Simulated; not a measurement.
Choice of functional: NbC

```
Nb C
1.0
     0.00000    2.20000    2.20000
     2.20000    0.00000    2.20000
     2.20000    2.20000    0.00000
Nb C
1 1
Direct
  0.00000 0.00000 0.00000
  0.50000 0.50000 0.50000
```

Atom numbers follow the list: Nb1, C2.

Conventional cell: a = 4.400 Å, b = 4.400 Å, c = 4.400 Å, α = 90.00°, β = 90.00°, γ = 90.00°. Around Nb (atom 1) lie 6 C at 2.20 Å. Around C (atom 2) lie 6 Nb at 2.20 Å.

The geometry is COD entry 1011323, unchecked; take it as a test cell. It is an old determination, and later ones may differ.

Spin polarisation is left out, and whether a magnetic state lies lower isn't shown here.

One fixed cell is solved with several functionals by full-potential LAPW, scalar-relativistically. A positive pressure means that the functional wants a larger cell.

Settings: a Γ-centred 14×14×14 k mesh, Fermi–Dirac smearing of 0.05 eV, basis error target 1 meV/atom, no spin polarisation.

Order the settings by the pressure that they give at this fixed cell, lowest first.
A. PBEsol
B. PBE
C. LDA
D. r²SCAN

C (6.36 GPa), A (11.58 GPa), D (19.27 GPa), B (19.44 GPa).

```tsv
setting	P (GPa)	lowest level at Γ above −25 eV, from the valence-band top or, without a gap, the Fermi level (eV)
PBE	19.44	-13.75
LDA	6.36	-13.60
PBEsol	11.58	-13.72
r²SCAN	19.27	-14.66
```

Cost: 4 timed runs behind this (inputs of 2 atoms) needed 24 to 29 s of wall time each, on one thread of Arm Neoverse V1 (where recorded). Launch command of the longest: `dft run input.yaml --threads 1 --pin off --max-ram 2048MiB --backend cpu --events-out ev --progress --plain --runs-dir out`. Some hosts were shared, so the times are rough. The program was a development build.
